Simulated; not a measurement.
Computed with DFT PBE, scalar-relativistic, plane waves, PAW. All cells share a 420 eV cutoff and Γ-centred k meshes spaced at most about 0.3 Å⁻¹ (about 0.25 or finer for metals, 2π included). No spin polarisation.

These are static total energies at zero pressure.

Compare these two cells of Re3B, each relaxed at this level.

1. Space group Cc (No. 9), monoclinic, a = 6.287 Å, b = 6.579 Å, c = 5.287 Å, β = 90.7°. Around Re on its first site lie 1 B at 2.23 Å, 1 B at 2.39 Å, 8 Re at 2.56–2.93 Å, 1 B at 2.70 Å and 2 Re at 3.18 Å; Re on its second site has 1 B at 2.25 Å, 1 B at 2.45 Å, 8 Re at 2.49–2.87 Å and 1 B at 2.73 Å; Re on its third site has 1 B at 2.37 Å, 10 Re at 2.49–2.93 Å and 1 B at 2.99 Å; B has 5 Re at 2.23–2.45 Å, 2 Re at 2.70–2.73 Å, 2 B at 2.78 Å and 1 Re at 2.99 Å.

2. Space group I4/mmm (No. 139), tetragonal, a = 3.585 Å, c = 8.251 Å. Re on a site of symmetry 4/mmm is surrounded by 4 B at 2.54 Å and 8 Re at 2.73 Å; Re on a site of symmetry -4m2 has 4 Re at 2.54 Å, 4 B at 2.73 Å and 4 Re at 2.73 Å; B is surrounded by 4 Re at 2.54 Å and 8 Re at 2.73 Å.

Task: Which would you expect to be lower, and how large is the difference?

Result: Cell 1 is lower, by 0.37 eV/atom. Cell 1 has space group Cc (No. 9), 13.7 Å³/atom and no gap on its mesh; cell 2 has the TiAl3 (D0_22) type, space group I4/mmm (No. 139), 13.3 Å³/atom and no gap. Counting Re atoms around B (those within 1.25 times the shortest such distance or 1.15 times the sum of covalent radii; a plus sign parts nearer from farther groups), cell 1 has B 5+2 and cell 2 has B 12. The lower one is the more open, so pressure narrows the difference. Even the lower one lies +0.24 eV/atom against the reference forms of the elements (uncorrected), so neither is stable at this level. Origin: cell 1, invented, then shaken at random and relaxed again; cell 2, invented. The lowest form computed isn't among them: it has space group Cmcm (No. 63), 12.5 Å³/atom, is reached from a cell as deposited in COD and lies 0.45 eV/atom below the best shown.

These runs have no spin–orbit coupling, which can matter for Re. Cells relaxed within their symmetry can be saddle points. Some candidate types were left out of the draw beforehand, so a known form may be missing.
